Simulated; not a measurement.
Set up this calculation, as the native input.

* Task: single point
* Functional: PBE
* Potentials or basis: built-in PAW
* Cutoff: 420 eV (not typed: the program's choice for these potentials)
* k mesh: 7 × 7 × 7
* Occupations: fermi-dirac, width 0.05 eV
* Spin: no spin polarisation

ZrO2:

```
Zr O
1.0
     5.14870    0.00000    0.00000
     0.00000    5.20230    0.00000
    -0.84776    0.00000    5.25516
Zr O
4 8
Direct
  0.27620 0.46030 0.70900
  0.72380 0.96030 0.79100
  0.72380 0.53970 0.29100
  0.27620 0.03970 0.20900
  0.06940 0.16850 0.84630
  0.93060 0.66850 0.65370
  0.93060 0.83150 0.15370
  0.06940 0.33150 0.34630
  0.44900 0.74410 0.97920
  0.55100 0.24410 0.52080
  0.55100 0.25590 0.02080
  0.44900 0.75590 0.47920
```

These files were run (other wordings do the same):

input.yaml

```yaml
crystal:
  lattice:
    - [5.1487, 0.0, 0.0]
    - [0.0, 5.2023, 0.0]
    - [-0.8477618041, 0.0, 5.2551587544]
  atoms:
    - { symbol: Zr, position: [0.2762, 0.4603, 0.709] }
    - { symbol: Zr, position: [0.7238, 0.9603, 0.791] }
    - { symbol: Zr, position: [0.7238, 0.5397, 0.291] }
    - { symbol: Zr, position: [0.2762, 0.0397, 0.209] }
    - { symbol: O, position: [0.0694, 0.1685, 0.8463] }
    - { symbol: O, position: [0.9306, 0.6685, 0.6537] }
    - { symbol: O, position: [0.9306, 0.8315, 0.1537] }
    - { symbol: O, position: [0.0694, 0.3315, 0.3463] }
    - { symbol: O, position: [0.449, 0.7441, 0.9792] }
    - { symbol: O, position: [0.551, 0.2441, 0.5208] }
    - { symbol: O, position: [0.551, 0.2559, 0.0208] }
    - { symbol: O, position: [0.449, 0.7559, 0.4792] }
hamiltonian:
  xc: pbe
  pseudopotentials: { kind: paw }
kpoints:
  mp_grid: { grid: [7, 7, 7] }
scf:
  occupations: { method: fermi_dirac, width: 0.05 }
output:
  forces: true
  stress: true
  eigenvalues: true
```

Potentials or basis: built-in PAW.

The run is started by

```bash
$ dft run input.yaml --threads 2 --pin off --max-ram 5120MiB --backend cpu --events-out ev --progress --plain --runs-dir out
```

Results of the run:

| Quantity | Value |
| --- | --- |
| Pressure | 4.9 GPa |
| Largest force | 0.139 eV/Å |
| Band gap on the k mesh | 3.68 eV, indirect (least direct gap 3.72 eV) |

Caveat: odd divisions of the mesh miss points on the zone boundary, where band edges often lie, so the gap on the mesh can be too wide; the pressure holds a Pulay correction of +0.7 GPa for the finite cutoff.

It took 13 s on 2 threads of Intel(R) Xeon(R) 6975P-C (Granite Rapids), on a shared host, peak memory 0.95 GiB.
